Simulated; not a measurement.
# CdTe: Cd vacancy

Computed with a plane-wave PAW code (scalar-relativistic, PAW set soft_2): PBEsol, collinear spin, 420 eV cutoff, k-mesh 2×2×2 shifted by half a step.

The relaxed host crystal (Kohn–Sham gap 0.65 eV over the whole zone):

```
Cd Te
1.0
     0.00000    3.24554    3.24554
     3.24554    0.00000    3.24554
     3.24554    3.24554    0.00000
Cd Te
1 1
Cartesian
  0.0000 0.0000 0.0000
  1.6228 1.6228 1.6228
```

Supercell of 32 atoms, rows of the matrix [[1,-3,1],[-3,1,1],[1,1,-3]] times the cell vectors; Cd vacancy at (0.000, 0.000, 0.000) in fractions of the cell above. Atoms are relaxed at the host's cell, from a start shaken by 0.03 Å near the defect; charged cells sit in a uniform background.

Task: How does the lattice relax around the defect, and where do the electrons go?

Result: Distances from the empty Cd site (Å), by shell of the perfect crystal:

```csv
shell,perfect crystal,charge 0,charge -1,charge -2
4 Te,2.81,2.55,2.55,2.53
```

| charge | moment of the cell (μB) | gap of the cell on the mesh (eV) | carriers |
| --- | --- | --- | --- |
| 0 | 2.00 | 0.00 | in a band of the host or near its edge |
| -1 | 1.00 | 0.00 | in a band of the host or near its edge |
| -2 | 0.00 | 2.09 | none in the bands |

On this mesh the host's own supercell has a gap of 2.28 eV.

At charges 0 and -1 a carrier lies in a band of the host or at its edge (levels aligned by the semicore states), so it isn't shown to be bound to the defect (semilocal functionals spread carriers too far and can miss a bound one), and no level is taken from those states.

No formation energy is given, since the neutral cell holds a carrier in a band.

Caveats: at charge -2: net starting moment lost; semilocal functionals make gaps too small, which shifts levels too; small supercell, so energies and levels can be off by tenths of an eV; one random start near the defect, so other minima are possible.

Run times: 7 of the runs behind this took 1.9 s to 7.3 min of wall time each (median 29 s), on 8 threads of Arm Neoverse V1. Among them: PBEsol cell relaxation (2 atoms), 3.9 s; PBEsol phonon run, 13 s; PBEsol single point (32 atoms), 29 s; PBEsol relaxation (3 runs, 31 atoms), 6 to 7.3 min each. Launch command: `dft run input.yaml --threads 8 --pin off --max-ram 16384MiB --backend cpu --events-out ev --progress --plain --runs-dir out`. This isn't a like-for-like benchmark. The machines were shared, so the times are rough. The program was a development build.
